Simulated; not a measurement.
**Band table of ZrGa2**

```yaml
crystal:
  lattice:
    - [1.99700, -6.44700, 0.00000]
    - [1.99700, 6.44700, 0.00000]
    - [0.00000, 0.00000, 4.12300]
  atoms:
    - { symbol: Zr, position: [0.64900, 0.35100, 0.00000] }
    - { symbol: Zr, position: [0.35100, 0.64900, 0.00000] }
    - { symbol: Ga, position: [0.00000, 0.00000, 0.00000] }
    - { symbol: Ga, position: [0.82400, 0.17600, 0.50000] }
    - { symbol: Ga, position: [0.17600, 0.82400, 0.50000] }
    - { symbol: Ga, position: [0.50000, 0.50000, 0.50000] }
```

Atom numbers follow the list: Zr1, Zr2, Ga3, Ga4, Ga5, Ga6.

The cell is COD entry 1522709, as deposited and not checked against the literature; nothing was relaxed.

Computed with an electronic-structure code, DFT, PBE, all-electron LAPW, scalar-relativistic.

Sampling and basis: a Γ-centred 9×9×8 k mesh, Fermi–Dirac smearing of 0.03 eV, basis error target 1 meV/atom, no spin polarisation.

Path points, in fractions of the reciprocal vectors: Γ (0.000, 0.000, 0.000), Y (-0.500, 0.500, 0.000), C0 (-0.274, 0.726, 0.000), Σ0 (0.274, 0.274, 0.000), Z (0.000, 0.000, 0.500), A0 (0.274, 0.274, 0.500), E0 (-0.274, 0.726, 0.500), T (-0.500, 0.500, 0.500). Levels in eV from the Fermi level; bands 41 to 82, counted from the lowest band of the run. The gap is zero.

```
# k(1/Å) point b41 b42 b43 b44 b45 b46 b47 b48 b49 b50 b51 b52 b53 b54 b55 b56 b57 b58 b59 b60 b61 b62 b63 b64 b65 b66 b67 b68 b69 b70 b71 b72 b73 b74 b75 b76 b77 b78 b79 b80 b81 b82
0.000 Γ -14.91 -14.85 -14.83 -14.77 -14.76 -14.67 -14.67 -14.65 -14.63 -14.60 -14.59 -14.58 -14.58 -14.51 -14.51 -14.47 -14.46 -14.44 -14.44 -14.42 -10.40 -6.83 -6.43 -3.09 -2.02 -1.76 -1.55 -0.69 -0.54 -0.47 1.24 1.26 1.52 1.73 1.86 1.95 3.56 3.98 4.23 4.71 6.55 6.70
0.061 - -14.91 -14.85 -14.83 -14.77 -14.77 -14.67 -14.66 -14.65 -14.63 -14.60 -14.59 -14.58 -14.58 -14.51 -14.51 -14.47 -14.46 -14.44 -14.44 -14.41 -10.38 -7.07 -6.18 -3.09 -2.03 -1.75 -1.57 -0.69 -0.56 -0.46 1.08 1.25 1.55 1.75 1.86 2.16 3.58 3.98 4.19 4.71 6.10 6.67
0.122 - -14.91 -14.85 -14.83 -14.77 -14.77 -14.67 -14.65 -14.65 -14.63 -14.60 -14.60 -14.58 -14.57 -14.52 -14.51 -14.47 -14.46 -14.45 -14.44 -14.41 -10.34 -7.42 -5.79 -3.10 -2.03 -1.74 -1.61 -0.70 -0.64 -0.45 0.88 1.24 1.64 1.83 1.88 2.51 3.66 3.98 4.11 4.69 5.62 6.55
0.183 - -14.91 -14.85 -14.82 -14.77 -14.77 -14.67 -14.66 -14.64 -14.63 -14.61 -14.60 -14.58 -14.56 -14.52 -14.51 -14.47 -14.45 -14.45 -14.44 -14.40 -10.26 -7.77 -5.39 -3.11 -2.04 -1.71 -1.67 -0.82 -0.72 -0.43 0.82 1.23 1.78 1.90 1.95 2.81 3.77 3.99 4.00 4.65 5.25 6.33
0.244 - -14.91 -14.86 -14.81 -14.78 -14.77 -14.67 -14.67 -14.63 -14.63 -14.62 -14.60 -14.58 -14.55 -14.53 -14.51 -14.48 -14.46 -14.44 -14.44 -14.39 -10.16 -8.11 -4.99 -3.12 -2.06 -1.73 -1.66 -1.11 -0.73 -0.42 0.92 1.21 1.92 1.96 2.11 2.94 3.85 3.92 4.00 4.54 5.12 6.04
0.305 - -14.91 -14.86 -14.80 -14.78 -14.77 -14.68 -14.67 -14.63 -14.62 -14.62 -14.60 -14.58 -14.54 -14.54 -14.51 -14.48 -14.46 -14.44 -14.44 -14.38 -10.04 -8.41 -4.62 -3.13 -2.07 -1.78 -1.60 -1.45 -0.74 -0.41 1.14 1.20 1.94 2.15 2.29 2.85 3.73 3.93 4.09 4.37 5.33 5.73
0.365 - -14.91 -14.86 -14.79 -14.78 -14.77 -14.69 -14.67 -14.63 -14.63 -14.62 -14.59 -14.58 -14.55 -14.52 -14.51 -14.48 -14.47 -14.44 -14.44 -14.38 -9.90 -8.68 -4.29 -3.11 -2.08 -1.83 -1.80 -1.53 -0.74 -0.41 1.18 1.41 1.96 2.34 2.46 2.62 3.62 3.83 4.18 4.26 5.46 5.53
0.426 - -14.91 -14.86 -14.79 -14.78 -14.77 -14.71 -14.67 -14.63 -14.63 -14.61 -14.59 -14.59 -14.55 -14.51 -14.51 -14.48 -14.48 -14.44 -14.43 -14.37 -9.77 -8.89 -4.05 -3.07 -2.09 -2.08 -1.86 -1.48 -0.75 -0.41 1.18 1.71 1.97 2.34 2.48 2.59 3.55 3.73 4.06 4.41 5.27 5.28
0.487 Y -14.91 -14.86 -14.79 -14.77 -14.77 -14.71 -14.67 -14.63 -14.63 -14.61 -14.59 -14.59 -14.55 -14.51 -14.50 -14.49 -14.48 -14.44 -14.43 -14.37 -9.71 -8.97 -3.96 -3.04 -2.20 -2.09 -1.87 -1.46 -0.75 -0.41 1.17 1.98 2.00 2.06 2.53 2.64 3.52 3.69 4.03 4.47 5.17 5.20
0.576 - -14.91 -14.86 -14.78 -14.77 -14.77 -14.71 -14.66 -14.63 -14.63 -14.61 -14.59 -14.59 -14.55 -14.51 -14.50 -14.49 -14.48 -14.45 -14.43 -14.38 -9.69 -8.94 -3.99 -3.18 -2.18 -2.08 -1.79 -1.45 -0.78 -0.47 1.08 1.84 1.98 2.06 2.64 2.76 3.57 3.59 4.14 4.16 5.24 5.36
0.665 - -14.90 -14.85 -14.78 -14.77 -14.77 -14.71 -14.66 -14.64 -14.63 -14.61 -14.59 -14.58 -14.55 -14.52 -14.49 -14.49 -14.49 -14.46 -14.44 -14.38 -9.60 -8.83 -4.14 -3.44 -2.15 -2.06 -1.71 -1.43 -0.86 -0.57 0.85 1.65 1.77 2.19 2.63 3.20 3.33 3.66 3.71 4.37 5.41 5.75
0.754 - -14.88 -14.84 -14.78 -14.77 -14.76 -14.70 -14.65 -14.64 -14.64 -14.61 -14.59 -14.57 -14.55 -14.52 -14.50 -14.49 -14.48 -14.47 -14.44 -14.40 -9.45 -8.66 -4.53 -3.60 -2.11 -2.02 -1.80 -1.41 -0.98 -0.48 0.59 1.49 1.53 2.34 2.62 3.11 3.28 3.70 3.72 4.36 5.78 6.20
0.843 - -14.86 -14.82 -14.77 -14.77 -14.76 -14.69 -14.65 -14.65 -14.64 -14.61 -14.58 -14.56 -14.56 -14.53 -14.52 -14.49 -14.48 -14.47 -14.44 -14.42 -9.25 -8.43 -5.07 -3.69 -2.10 -2.02 -1.98 -1.41 -1.11 -0.20 0.34 1.25 1.49 2.44 2.57 2.95 3.09 3.56 4.05 4.30 6.31 6.89
0.932 - -14.84 -14.80 -14.77 -14.76 -14.75 -14.68 -14.66 -14.65 -14.64 -14.61 -14.58 -14.56 -14.55 -14.54 -14.53 -14.50 -14.48 -14.47 -14.45 -14.43 -9.00 -8.13 -5.67 -3.83 -2.20 -2.19 -1.96 -1.45 -1.24 0.15 0.19 1.15 1.50 2.44 2.51 2.82 3.06 3.36 3.72 4.90 6.65 7.07
1.021 - -14.81 -14.78 -14.76 -14.75 -14.74 -14.67 -14.67 -14.66 -14.64 -14.60 -14.59 -14.56 -14.56 -14.56 -14.53 -14.51 -14.48 -14.46 -14.45 -14.45 -8.69 -7.78 -6.27 -4.08 -2.43 -2.24 -1.96 -1.48 -1.34 -0.01 0.66 1.25 1.56 2.24 2.50 2.71 3.09 3.17 3.58 5.51 6.34 6.61
1.110 - -14.77 -14.76 -14.75 -14.74 -14.73 -14.68 -14.67 -14.66 -14.65 -14.62 -14.59 -14.57 -14.57 -14.56 -14.54 -14.52 -14.48 -14.45 -14.45 -14.45 -8.34 -7.38 -6.85 -4.41 -2.81 -2.16 -1.96 -1.47 -1.40 -0.15 1.17 1.51 1.65 1.85 2.54 2.73 3.05 3.16 3.54 5.91 6.11 6.13
1.198 C0 -14.75 -14.74 -14.73 -14.72 -14.71 -14.69 -14.69 -14.67 -14.66 -14.64 -14.59 -14.59 -14.57 -14.55 -14.54 -14.53 -14.48 -14.45 -14.45 -14.45 -8.01 -7.34 -6.93 -4.77 -3.25 -2.00 -1.96 -1.44 -1.40 -0.31 1.34 1.76 1.76 1.85 2.54 2.86 3.05 3.34 3.51 5.48 5.64 6.72
1.262 - -14.74 -14.73 -14.73 -14.72 -14.71 -14.69 -14.69 -14.67 -14.67 -14.64 -14.60 -14.59 -14.57 -14.55 -14.54 -14.54 -14.48 -14.45 -14.45 -14.45 -7.98 -7.42 -6.77 -4.93 -3.26 -2.04 -1.94 -1.42 -1.42 -0.32 1.29 1.73 1.87 1.93 2.53 2.96 3.14 3.16 3.78 5.30 5.49 6.66
1.326 - -14.74 -14.73 -14.72 -14.72 -14.71 -14.70 -14.69 -14.67 -14.67 -14.64 -14.60 -14.59 -14.57 -14.55 -14.55 -14.54 -14.48 -14.45 -14.45 -14.44 -7.98 -7.49 -6.52 -5.20 -3.13 -2.20 -1.91 -1.47 -1.40 -0.30 1.29 1.62 1.95 2.03 2.49 2.88 3.20 3.40 4.08 5.03 5.23 6.38
1.390 - -14.74 -14.72 -14.72 -14.72 -14.71 -14.70 -14.69 -14.68 -14.68 -14.64 -14.60 -14.59 -14.57 -14.55 -14.55 -14.54 -14.48 -14.45 -14.45 -14.44 -7.99 -7.53 -6.21 -5.53 -2.92 -2.42 -1.88 -1.52 -1.40 -0.27 1.31 1.52 1.98 2.15 2.44 2.71 3.52 3.68 4.23 4.74 5.04 6.08
1.453 - -14.74 -14.72 -14.72 -14.71 -14.71 -14.70 -14.69 -14.68 -14.68 -14.64 -14.60 -14.59 -14.57 -14.55 -14.55 -14.55 -14.48 -14.45 -14.45 -14.44 -7.99 -7.55 -5.91 -5.84 -2.68 -2.66 -1.86 -1.55 -1.40 -0.25 1.33 1.48 1.99 2.20 2.41 2.64 3.74 3.84 4.16 4.58 5.03 5.93
1.517 - -14.74 -14.72 -14.72 -14.72 -14.71 -14.70 -14.69 -14.68 -14.68 -14.64 -14.60 -14.59 -14.57 -14.55 -14.55 -14.54 -14.48 -14.45 -14.45 -14.44 -7.99 -7.53 -6.21 -5.53 -2.92 -2.42 -1.88 -1.52 -1.40 -0.27 1.31 1.52 1.98 2.15 2.44 2.71 3.52 3.68 4.23 4.74 5.04 6.08
1.581 - -14.74 -14.73 -14.72 -14.72 -14.71 -14.70 -14.69 -14.67 -14.67 -14.64 -14.60 -14.59 -14.57 -14.55 -14.55 -14.54 -14.48 -14.45 -14.45 -14.44 -7.98 -7.49 -6.52 -5.20 -3.13 -2.20 -1.91 -1.47 -1.40 -0.30 1.29 1.62 1.95 2.03 2.49 2.88 3.20 3.40 4.08 5.03 5.23 6.38
1.645 - -14.74 -14.73 -14.73 -14.72 -14.71 -14.69 -14.69 -14.67 -14.67 -14.64 -14.60 -14.59 -14.57 -14.55 -14.54 -14.54 -14.48 -14.45 -14.45 -14.45 -7.98 -7.42 -6.77 -4.93 -3.26 -2.04 -1.94 -1.42 -1.42 -0.32 1.29 1.73 1.87 1.93 2.53 2.96 3.14 3.16 3.78 5.30 5.49 6.66
1.709 Σ0 -14.75 -14.74 -14.73 -14.72 -14.71 -14.69 -14.69 -14.67 -14.66 -14.64 -14.59 -14.59 -14.57 -14.55 -14.54 -14.53 -14.48 -14.45 -14.45 -14.45 -8.01 -7.34 -6.93 -4.77 -3.25 -2.00 -1.96 -1.44 -1.40 -0.31 1.34 1.76 1.76 1.85 2.54 2.86 3.05 3.34 3.51 5.48 5.64 6.72
1.816 - -14.73 -14.73 -14.72 -14.71 -14.71 -14.70 -14.69 -14.68 -14.67 -14.63 -14.62 -14.59 -14.57 -14.55 -14.55 -14.54 -14.48 -14.45 -14.45 -14.44 -8.19 -7.24 -6.35 -5.20 -3.79 -1.93 -1.78 -1.36 -1.33 -0.56 0.90 1.90 2.05 2.21 2.67 3.09 3.24 3.59 3.74 4.96 5.19 6.42
1.924 - -14.76 -14.74 -14.74 -14.72 -14.71 -14.68 -14.68 -14.68 -14.63 -14.63 -14.62 -14.59 -14.57 -14.57 -14.56 -14.53 -14.48 -14.45 -14.45 -14.43 -8.72 -6.67 -5.81 -5.58 -4.21 -1.84 -1.60 -1.25 -1.17 -0.85 0.61 1.78 2.03 2.21 3.10 3.37 3.57 4.11 4.26 4.49 4.91 6.03
2.032 - -14.81 -14.77 -14.76 -14.73 -14.71 -14.67 -14.67 -14.66 -14.64 -14.61 -14.60 -14.60 -14.58 -14.57 -14.56 -14.51 -14.48 -14.45 -14.45 -14.43 -9.21 -6.19 -5.75 -5.55 -4.24 -1.70 -1.56 -1.16 -1.09 -0.92 0.59 1.42 1.85 2.14 3.34 3.64 3.83 4.43 4.65 4.66 5.07 5.68
2.140 - -14.84 -14.79 -14.78 -14.74 -14.73 -14.66 -14.66 -14.65 -14.65 -14.62 -14.60 -14.59 -14.58 -14.56 -14.53 -14.50 -14.48 -14.45 -14.44 -14.42 -9.63 -6.32 -5.73 -5.17 -3.74 -1.66 -1.52 -1.43 -0.91 -0.57 0.84 1.12 1.42 2.20 3.14 3.22 4.30 4.44 4.96 5.03 5.48 6.06
2.247 - -14.87 -14.82 -14.80 -14.75 -14.74 -14.66 -14.65 -14.64 -14.64 -14.62 -14.59 -14.58 -14.58 -14.54 -14.50 -14.48 -14.48 -14.46 -14.44 -14.41 -9.96 -6.54 -6.00 -4.44 -3.06 -1.81 -1.69 -1.25 -0.75 -0.15 0.84 0.99 1.40 2.19 2.69 2.74 3.66 5.07 5.23 5.55 5.61 5.81
2.355 - -14.89 -14.84 -14.82 -14.76 -14.76 -14.66 -14.66 -14.65 -14.64 -14.61 -14.59 -14.58 -14.58 -14.52 -14.50 -14.47 -14.47 -14.47 -14.44 -14.41 -10.20 -6.70 -6.24 -3.75 -2.41 -1.88 -1.87 -0.99 -0.64 0.34 0.35 1.06 1.83 2.08 2.18 2.31 3.19 4.81 4.85 5.73 6.13 6.21
2.463 - -14.91 -14.85 -14.83 -14.77 -14.76 -14.67 -14.66 -14.65 -14.63 -14.60 -14.59 -14.58 -14.58 -14.51 -14.50 -14.47 -14.46 -14.45 -14.44 -14.42 -10.35 -6.79 -6.38 -3.25 -1.99 -1.93 -1.75 -0.78 -0.53 -0.21 0.86 1.22 1.80 1.83 1.98 1.98 3.27 4.25 4.39 5.18 6.51 6.59
2.571 Γ -14.91 -14.85 -14.83 -14.77 -14.76 -14.67 -14.67 -14.65 -14.63 -14.60 -14.59 -14.58 -14.58 -14.51 -14.51 -14.47 -14.46 -14.44 -14.44 -14.42 -10.40 -6.83 -6.43 -3.09 -2.02 -1.76 -1.55 -0.69 -0.54 -0.47 1.24 1.26 1.52 1.73 1.86 1.95 3.56 3.98 4.23 4.71 6.55 6.70
2.666 - -14.91 -14.85 -14.83 -14.77 -14.76 -14.67 -14.67 -14.65 -14.63 -14.60 -14.59 -14.58 -14.57 -14.51 -14.50 -14.47 -14.46 -14.45 -14.44 -14.42 -10.36 -6.82 -6.40 -3.37 -1.90 -1.76 -1.53 -0.78 -0.52 -0.39 1.00 1.23 1.43 1.70 2.05 2.10 3.54 3.72 4.72 4.75 6.40 6.45
2.761 - -14.89 -14.84 -14.83 -14.76 -14.76 -14.66 -14.66 -14.65 -14.63 -14.60 -14.59 -14.59 -14.57 -14.51 -14.50 -14.47 -14.47 -14.46 -14.45 -14.41 -10.24 -6.81 -6.28 -3.94 -1.77 -1.75 -1.46 -0.88 -0.67 -0.09 0.72 1.10 1.35 1.37 2.33 2.71 3.06 4.06 4.69 5.32 5.94 6.39
2.856 - -14.88 -14.83 -14.83 -14.76 -14.75 -14.66 -14.66 -14.66 -14.63 -14.60 -14.59 -14.59 -14.57 -14.51 -14.50 -14.49 -14.47 -14.46 -14.46 -14.41 -10.05 -6.80 -6.09 -4.60 -1.86 -1.78 -1.36 -0.90 -0.87 0.26 0.57 0.88 1.00 1.40 2.65 2.75 3.40 4.31 4.38 5.46 5.74 6.80
2.952 - -14.85 -14.82 -14.81 -14.76 -14.74 -14.66 -14.66 -14.66 -14.62 -14.61 -14.59 -14.58 -14.56 -14.52 -14.52 -14.50 -14.47 -14.47 -14.46 -14.41 -9.78 -6.79 -5.84 -5.27 -2.08 -1.93 -1.22 -1.16 -0.71 0.50 0.59 0.65 0.82 1.45 2.33 3.22 3.75 4.13 4.55 5.10 5.48 7.27
3.047 - -14.82 -14.82 -14.79 -14.75 -14.72 -14.67 -14.66 -14.66 -14.63 -14.62 -14.60 -14.58 -14.56 -14.56 -14.52 -14.49 -14.48 -14.47 -14.45 -14.41 -9.45 -6.80 -5.91 -5.54 -2.43 -2.12 -1.39 -1.07 -0.46 0.35 0.47 0.90 0.97 1.48 2.12 3.15 3.58 4.56 4.77 4.87 5.00 7.48
3.142 - -14.81 -14.78 -14.77 -14.74 -14.71 -14.68 -14.67 -14.66 -14.64 -14.61 -14.60 -14.60 -14.57 -14.56 -14.53 -14.49 -14.49 -14.47 -14.45 -14.41 -9.08 -6.93 -6.38 -5.20 -2.85 -2.28 -1.56 -0.91 -0.17 0.11 0.47 1.16 1.29 1.48 2.04 2.58 3.61 3.98 4.46 5.32 5.60 7.41
3.237 - -14.81 -14.75 -14.74 -14.72 -14.69 -14.69 -14.67 -14.67 -14.66 -14.65 -14.61 -14.60 -14.57 -14.55 -14.54 -14.49 -14.48 -14.47 -14.45 -14.41 -8.68 -7.30 -6.54 -4.88 -3.24 -2.38 -1.67 -0.78 -0.06 0.10 0.47 1.37 1.39 1.84 2.06 2.11 3.21 3.51 4.36 5.88 6.23 7.06
3.333 Z -14.81 -14.74 -14.72 -14.71 -14.70 -14.69 -14.68 -14.67 -14.67 -14.67 -14.60 -14.60 -14.57 -14.55 -14.54 -14.49 -14.48 -14.47 -14.44 -14.41 -8.46 -7.55 -6.57 -4.72 -3.42 -2.42 -1.71 -0.72 -0.13 0.22 0.47 1.35 1.52 1.87 2.01 2.46 2.56 3.46 4.32 6.35 6.54 6.64
3.440 - -14.81 -14.74 -14.72 -14.71 -14.71 -14.69 -14.68 -14.66 -14.66 -14.65 -14.61 -14.60 -14.57 -14.55 -14.54 -14.49 -14.49 -14.47 -14.44 -14.41 -8.42 -7.50 -6.53 -4.74 -3.36 -2.39 -1.80 -1.00 -0.71 0.31 0.78 1.35 1.56 2.03 2.20 2.47 2.64 3.41 4.50 6.09 6.61 6.69
3.548 - -14.80 -14.75 -14.74 -14.72 -14.71 -14.71 -14.68 -14.65 -14.65 -14.63 -14.61 -14.59 -14.57 -14.56 -14.53 -14.49 -14.49 -14.48 -14.44 -14.41 -8.33 -7.36 -6.42 -4.82 -3.18 -2.34 -2.02 -1.60 -1.38 -0.01 1.27 1.34 1.74 2.19 2.46 2.66 2.90 3.47 4.93 5.68 6.69 6.79
3.656 - -14.79 -14.76 -14.76 -14.73 -14.71 -14.70 -14.68 -14.64 -14.63 -14.62 -14.62 -14.59 -14.57 -14.57 -14.53 -14.49 -14.49 -14.49 -14.43 -14.41 -8.18 -7.12 -6.25 -4.97 -2.90 -2.45 -2.29 -2.23 -1.80 -0.34 1.06 1.58 2.09 2.17 2.51 3.12 3.28 3.75 5.39 5.52 5.76 6.67
3.764 - -14.79 -14.78 -14.77 -14.74 -14.71 -14.69 -14.67 -14.63 -14.63 -14.63 -14.61 -14.58 -14.58 -14.57 -14.53 -14.50 -14.49 -14.48 -14.43 -14.41 -7.97 -6.82 -6.04 -5.21 -2.94 -2.92 -2.56 -2.35 -1.76 -0.63 0.73 1.72 1.87 2.51 2.53 3.50 3.69 4.05 4.92 5.29 6.09 6.20
3.871 - -14.80 -14.79 -14.79 -14.75 -14.70 -14.67 -14.67 -14.63 -14.62 -14.62 -14.62 -14.58 -14.57 -14.56 -14.54 -14.52 -14.49 -14.47 -14.42 -14.41 -7.71 -6.47 -5.86 -5.52 -3.43 -3.43 -2.35 -2.21 -1.58 -0.85 0.33 1.63 1.85 2.54 2.66 3.49 4.08 4.31 4.53 5.34 5.83 6.13
3.979 - -14.81 -14.80 -14.79 -14.76 -14.70 -14.66 -14.65 -14.64 -14.63 -14.62 -14.62 -14.58 -14.56 -14.55 -14.54 -14.53 -14.49 -14.46 -14.42 -14.42 -7.40 -6.14 -5.87 -5.79 -3.83 -3.65 -2.24 -1.97 -1.40 -0.98 -0.11 1.41 1.97 2.52 2.66 3.12 4.40 4.52 4.65 5.35 5.58 5.58
4.087 - -14.81 -14.80 -14.80 -14.76 -14.70 -14.66 -14.66 -14.64 -14.62 -14.61 -14.61 -14.59 -14.56 -14.55 -14.55 -14.53 -14.49 -14.46 -14.43 -14.43 -7.08 -6.23 -5.95 -5.90 -4.01 -3.49 -2.04 -2.00 -1.28 -0.96 -0.55 1.22 2.08 2.46 2.60 2.89 4.65 4.65 4.88 5.04 5.22 5.48
4.195 A0 -14.81 -14.80 -14.80 -14.76 -14.70 -14.67 -14.66 -14.64 -14.63 -14.62 -14.58 -14.58 -14.58 -14.56 -14.53 -14.52 -14.49 -14.45 -14.44 -14.44 -6.90 -6.57 -5.99 -5.94 -3.86 -3.05 -2.31 -1.78 -1.25 -0.97 -0.81 1.05 2.17 2.36 2.52 2.88 4.41 4.78 4.88 5.14 5.20 5.53
4.258 - -14.81 -14.80 -14.80 -14.76 -14.70 -14.67 -14.66 -14.64 -14.63 -14.62 -14.59 -14.58 -14.57 -14.55 -14.53 -14.52 -14.49 -14.45 -14.44 -14.43 -6.93 -6.49 -5.97 -5.95 -3.92 -3.17 -2.22 -1.77 -1.30 -0.96 -0.80 1.12 2.16 2.38 2.55 2.86 4.49 4.74 4.90 5.09 5.18 5.50
4.322 - -14.81 -14.80 -14.80 -14.76 -14.70 -14.67 -14.66 -14.64 -14.62 -14.61 -14.60 -14.59 -14.57 -14.55 -14.54 -14.52 -14.49 -14.46 -14.44 -14.42 -6.96 -6.42 -5.95 -5.94 -3.96 -3.32 -2.09 -1.67 -1.43 -1.04 -0.76 1.24 2.14 2.40 2.57 2.85 4.57 4.69 4.92 4.98 5.21 5.46
4.386 - -14.81 -14.80 -14.80 -14.76 -14.70 -14.67 -14.66 -14.63 -14.62 -14.61 -14.61 -14.60 -14.56 -14.54 -14.54 -14.51 -14.49 -14.46 -14.45 -14.42 -6.99 -6.37 -5.94 -5.92 -3.99 -3.43 -1.94 -1.59 -1.53 -1.19 -0.72 1.34 2.14 2.41 2.60 2.83 4.63 4.68 4.89 4.94 5.23 5.42
4.450 - -14.81 -14.80 -14.80 -14.76 -14.70 -14.67 -14.66 -14.63 -14.62 -14.62 -14.61 -14.60 -14.56 -14.55 -14.54 -14.51 -14.49 -14.46 -14.45 -14.42 -7.00 -6.36 -5.93 -5.91 -4.00 -3.47 -1.81 -1.73 -1.37 -1.35 -0.70 1.39 2.13 2.41 2.61 2.83 4.63 4.69 4.85 4.94 5.25 5.39
4.513 - -14.81 -14.80 -14.80 -14.76 -14.70 -14.67 -14.66 -14.63 -14.62 -14.61 -14.61 -14.60 -14.56 -14.54 -14.54 -14.51 -14.49 -14.46 -14.45 -14.42 -6.99 -6.37 -5.94 -5.92 -3.99 -3.43 -1.94 -1.59 -1.53 -1.19 -0.72 1.34 2.14 2.41 2.60 2.83 4.63 4.68 4.89 4.94 5.23 5.42
4.577 - -14.81 -14.80 -14.80 -14.76 -14.70 -14.67 -14.66 -14.64 -14.62 -14.61 -14.60 -14.59 -14.57 -14.55 -14.54 -14.52 -14.49 -14.46 -14.44 -14.42 -6.96 -6.42 -5.95 -5.94 -3.96 -3.32 -2.09 -1.67 -1.43 -1.04 -0.76 1.24 2.14 2.40 2.57 2.85 4.57 4.69 4.92 4.98 5.21 5.46
4.641 - -14.81 -14.80 -14.80 -14.76 -14.70 -14.67 -14.66 -14.64 -14.63 -14.62 -14.59 -14.58 -14.57 -14.55 -14.53 -14.52 -14.49 -14.45 -14.44 -14.43 -6.93 -6.49 -5.97 -5.95 -3.92 -3.17 -2.22 -1.77 -1.30 -0.96 -0.80 1.12 2.16 2.38 2.55 2.86 4.49 4.74 4.90 5.09 5.18 5.50
4.705 E0 -14.81 -14.80 -14.80 -14.76 -14.70 -14.67 -14.66 -14.64 -14.63 -14.62 -14.58 -14.58 -14.58 -14.56 -14.53 -14.52 -14.49 -14.45 -14.44 -14.44 -6.90 -6.57 -5.99 -5.94 -3.86 -3.05 -2.31 -1.78 -1.25 -0.97 -0.81 1.05 2.17 2.36 2.52 2.88 4.41 4.78 4.88 5.14 5.20 5.53
4.794 - -14.81 -14.80 -14.80 -14.75 -14.71 -14.68 -14.66 -14.65 -14.63 -14.62 -14.59 -14.58 -14.56 -14.55 -14.52 -14.52 -14.49 -14.45 -14.44 -14.44 -6.99 -6.82 -6.16 -5.72 -3.56 -2.69 -2.54 -1.52 -1.29 -1.29 -0.62 0.90 2.21 2.25 2.47 2.94 4.03 4.81 4.95 5.21 5.58 5.65
4.883 - -14.80 -14.79 -14.79 -14.75 -14.72 -14.69 -14.66 -14.65 -14.63 -14.63 -14.60 -14.58 -14.57 -14.54 -14.53 -14.50 -14.49 -14.46 -14.44 -14.44 -7.20 -7.05 -6.37 -5.32 -3.18 -3.10 -1.96 -1.59 -1.37 -1.22 -0.39 0.75 2.14 2.22 2.44 3.00 3.68 4.80 5.02 5.38 5.82 6.04
4.971 - -14.79 -14.78 -14.78 -14.74 -14.72 -14.70 -14.66 -14.65 -14.63 -14.62 -14.61 -14.58 -14.57 -14.54 -14.53 -14.49 -14.49 -14.46 -14.44 -14.43 -7.42 -7.24 -6.59 -4.84 -3.51 -2.81 -1.85 -1.45 -1.32 -0.92 -0.11 0.56 2.02 2.21 2.46 3.02 3.36 4.75 5.09 5.58 6.00 6.09
5.060 - -14.78 -14.77 -14.77 -14.73 -14.72 -14.71 -14.66 -14.66 -14.64 -14.63 -14.62 -14.58 -14.57 -14.56 -14.54 -14.49 -14.48 -14.47 -14.44 -14.42 -7.62 -7.40 -6.78 -4.31 -3.87 -2.51 -2.06 -1.47 -0.72 -0.61 0.20 0.38 1.91 2.15 2.58 3.00 3.09 4.66 5.13 5.58 5.68 6.18
5.149 - -14.77 -14.76 -14.75 -14.72 -14.72 -14.71 -14.67 -14.67 -14.65 -14.63 -14.63 -14.58 -14.58 -14.57 -14.55 -14.49 -14.47 -14.47 -14.44 -14.40 -7.79 -7.53 -6.95 -4.17 -3.74 -2.36 -2.23 -1.38 -0.50 -0.32 0.53 0.54 1.83 2.08 2.81 2.89 2.97 4.55 5.00 5.05 5.55 6.34
5.238 - -14.76 -14.75 -14.73 -14.73 -14.71 -14.70 -14.67 -14.67 -14.66 -14.64 -14.63 -14.59 -14.57 -14.57 -14.56 -14.49 -14.48 -14.47 -14.44 -14.39 -7.91 -7.62 -7.07 -4.39 -3.14 -2.36 -2.33 -1.21 -0.81 -0.08 0.84 1.17 1.78 2.01 2.78 2.95 3.14 4.43 4.48 4.64 5.19 6.33
5.327 - -14.76 -14.74 -14.73 -14.72 -14.70 -14.68 -14.68 -14.67 -14.66 -14.66 -14.64 -14.61 -14.57 -14.57 -14.56 -14.49 -14.49 -14.46 -14.44 -14.38 -7.98 -7.67 -7.14 -4.53 -2.55 -2.43 -2.34 -1.30 -1.07 0.09 1.06 1.77 1.81 1.96 2.82 2.94 3.53 3.97 4.08 4.33 4.72 6.45
5.416 T -14.76 -14.74 -14.73 -14.71 -14.70 -14.68 -14.67 -14.67 -14.67 -14.66 -14.65 -14.61 -14.57 -14.57 -14.57 -14.49 -14.48 -14.46 -14.44 -14.37 -8.00 -7.69 -7.17 -4.58 -2.46 -2.35 -2.12 -1.70 -1.02 0.15 1.15 1.78 1.94 2.09 2.95 3.16 3.34 3.82 3.92 4.29 4.40 6.56
```

Cost: the run behind this (6 atoms in its input) took 7.1 min of wall time on 2 threads (processor not recorded). The program was a development build.
